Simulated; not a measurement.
**TiSe: one input, then a changed one**

The cell comes from COD entry 9008919, which wasn't checked; take it as a given geometry.

First run: DFT, PBE, PAW with the program's default frozen-core files, scalar-relativistic.

Command: `dft run input.yaml --threads 1 --pin off --max-ram 4096MiB --backend cpu --events-out ev --progress --plain --runs-dir out` The run took 36 s on 1 thread of Arm Neoverse V2, on a shared host, peak memory 0.47 GiB.

```yaml
crystal:
  lattice:
    - [3.5589980895, 0.0, 0.0]
    - [-1.7794990448, 3.0821827575, 0.0]
    - [0.0, 0.0, 6.22]
  atoms:
    - { symbol: Ti, position: [0.0, 0.0, 0.0] }
    - { symbol: Ti, position: [0.0, 0.0, 0.5] }
    - { symbol: Se, position: [0.3333333333, 0.6666666667, 0.25] }
    - { symbol: Se, position: [0.6666666667, 0.3333333333, 0.75] }
kpoints:
  mp_grid: { grid: [11, 11, 6] }
  band_path:
    path:
      - [0.0, 0.0, 0.0]
      - [0.5, 0.0, 0.0]
      - [0.3333333333, 0.3333333333, 0.0]
      - [0.0, 0.0, 0.0]
      - [0.0, 0.0, 0.5]
      - [0.5, 0.0, 0.5]
      - [0.3333333333, 0.3333333333, 0.5]
      - [0.0, 0.0, 0.5]
      - [0.5, 0.0, 0.5]
    npoints: 14
scf:
  occupations: { method: fermi_dirac, width: 0.05 }
hamiltonian:
  xc: pbe
  pseudopotentials: { kind: paw }
output:
  forces: true
  stress: true
  eigenvalues: true
  efg: { contact_densities: true }
  populations: true
  bader: true
  dos: { projected: true, de: 0.2, e_range: [-14, 8] }
  write_density: true
  write_potential: true
  elf: true
  volumetric_format: npy
```

Result: converged; pressure 4.58 GPa; no gap on the k mesh; 7 SCF iterations.

The input is then changed:

```diff
@@ -10,5 +10,5 @@
     - { symbol: Se, position: [0.6666666667, 0.3333333333, 0.75] }
 kpoints:
-  mp_grid: { grid: [11, 11, 6] }
+  mp_grid: { grid: [7, 7, 4] }
   band_path:
     path:
@@ -34,9 +34,5 @@
   efg: { contact_densities: true }
   populations: true
-  bader: true
-  dos: { projected: true, de: 0.2, e_range: [-14, 8] }
-  write_density: true
-  write_potential: true
-  elf: true
-  volumetric_format: npy
+basis:
+  ecutrho_ratio: 9
```

**Question.** What does the second run give?

**Answer.** It converged; energy at zero smearing -2.1 meV/atom from the first run; pressure 4.51 GPa; no gap on the k mesh; 7 SCF iterations.

The results part of its log:

```
SCF 1 converged in 7 iterations: F = -15941.648523 eV  dr2 = 1.03e-8
  greatest PAW one-centre occupation: 1.000 electrons in one spin orbital (limit 2), on the Se atom at site 3 (counted from 0), in its partial waves of l = 2
NSCF: frozen V_eff on 113 k-points
SCF converged after 7 iterations
Free energy (F): -15941.648523 eV
Harris-Foulkes:  -15941.648523 eV  (|F-HF|=9.39e-10)
Internal energy: -15941.620941 eV  (E = F + TS)
E sigma→0 (E₀):  -15941.634732 eV
Entropy (-TS):   -0.027582 eV (-6.895 meV/atom)
Fermi energy:    14.734620 eV
--- Per-component energies (eV) ---
  E_band       = -907.647943
  E_kinetic    = 791.620852
  E_local      = -5722.328996  (includes V_loc(G=0)·N_el)
  E_nonlocal   = -1172.017406
  E_hartree    = 2774.159839
  E_xc         = -407.642029
  E_vxc        = -446.365732  (∫ρ·V_xc dr)
  E_paw        = -5920.100648  (= ΣΔE_a)
  E_vpaw       = 93.127568  (= ΣTr[D̂ρ^β])
  E_aug_tail   = 0.000007  (compensation charges beyond the density's cutoff)
  E_ewald      = -6285.312560
  E_smearing   = -0.027582  (= −TS)
  E_closure    = 0.000000  (closes the sum)
  Σ components = -15941.648523   (vs F -15941.648523, Δ=0.00e0)
--- Forces (eV/Å), atoms counted from 1 ---
  atom   1  Ti    -0.00000000     0.00000000     0.00000000
  atom   2  Ti    -0.00000000     0.00000000     0.00000000
  atom   3  Se     0.00000000    -0.00000000    -0.00000000
  atom   4  Se     0.00000000     0.00000000     0.00000000
  max |Σ_I F_I| component: 4.63e-18 eV/Å
--- Stress (GPa, compression-positive) ---
        1.367640       0.000000       0.000000
        0.000000       1.367640       0.000000
        0.000000       0.000000      10.800422
  P = ⅓ Tr σ = 4.5119 GPa (45.119 kbar)
--- PAW observables at the nuclei: V_zz in 10²¹ V/m², potentials from the cell's mean, atoms counted from 1 ---
  atom   1  Ti V_zz =    -2.911659   η = 0.0000   by run symmetry: allowed
            electrostatic potential = -2531.929714 V   contact ρ = 56778.852414 e/Å³
  atom   2  Ti V_zz =    -2.911659   η = 0.0000   by run symmetry: allowed
            electrostatic potential = -2531.929714 V   contact ρ = 56778.852414 e/Å³
  atom   3  Se V_zz =    +1.552127   η = 0.0000   by run symmetry: allowed
            electrostatic potential = -4714.889606 V   contact ρ = 262867.438619 e/Å³
  atom   4  Se V_zz =    +1.552127   η = 0.0000   by run symmetry: allowed
            electrostatic potential = -4714.889606 V   contact ρ = 262867.438619 e/Å³
--- Band table (eV; the first three rows and the last of 24) ---
  k-point 0: bands = ["-42.6380", "-42.6175", "-34.1824", "-34.1824", "-34.1821", "-34.1821", "-34.1745", "-34.1741", "-34.1696", "-34.1696", "-34.1693", "-34.1693", "-19.0328", "-18.9451", "-18.9451", "-18.9208", "-18.9208", "-18.7989", "-1.1340", "0.2659", "7.0967", "10.5130", "10.5130", "12.3915", "12.8465", "13.0430", "13.0430", "14.2824", "14.2824", "14.3154", "14.3154", "15.9079", "15.9079", "17.0704"]
  k-point 1: bands = ["-42.6350", "-42.6205", "-34.1824", "-34.1824", "-34.1821", "-34.1821", "-34.1744", "-34.1741", "-34.1695", "-34.1695", "-34.1694", "-34.1694", "-18.9991", "-18.9416", "-18.9416", "-18.9243", "-18.9243", "-18.8338", "-0.9674", "0.0073", "7.6720", "10.7200", "10.7200", "10.9461", "12.2553", "12.2553", "13.7744", "14.4367", "14.4367", "15.0060", "15.0060", "15.9529", "15.9529", "16.1229"]
  k-point 2: bands = ["-42.6278", "-42.6278", "-34.1823", "-34.1823", "-34.1823", "-34.1823", "-34.1743", "-34.1743", "-34.1694", "-34.1694", "-34.1694", "-34.1694", "-18.9330", "-18.9330", "-18.9330", "-18.9330", "-18.9170", "-18.9170", "-0.5230", "-0.5230", "9.1211", "9.1211", "11.3242", "11.3242", "11.3242", "11.3242", "14.8316", "14.8316", "14.8316", "14.8316", "14.8570", "14.8570", "17.0730", "17.0730"]
  k-point 23: bands = ["-42.6202", "-42.6202", "-34.1828", "-34.1828", "-34.1820", "-34.1820", "-34.1733", "-34.1733", "-34.1685", "-34.1685", "-34.1681", "-34.1681", "-19.0062", "-19.0062", "-18.9819", "-18.9819", "-18.8930", "-18.8930", "0.5164", "0.5164", "8.2815", "8.2815", "9.3896", "9.3896", "10.0885", "10.0885", "14.3497", "14.3497", "15.5126", "15.5126", "16.0347", "16.0347", "16.4507", "16.4507"]
--- Löwdin populations: 4 sites ---
  site symbol       q [e]
     0     Ti     11.5872
     1     Ti     11.5872
     2     Se     16.2532
     3     Se     16.2532
  spilling = 0.005698 (of n_electrons = 56.000000)
```
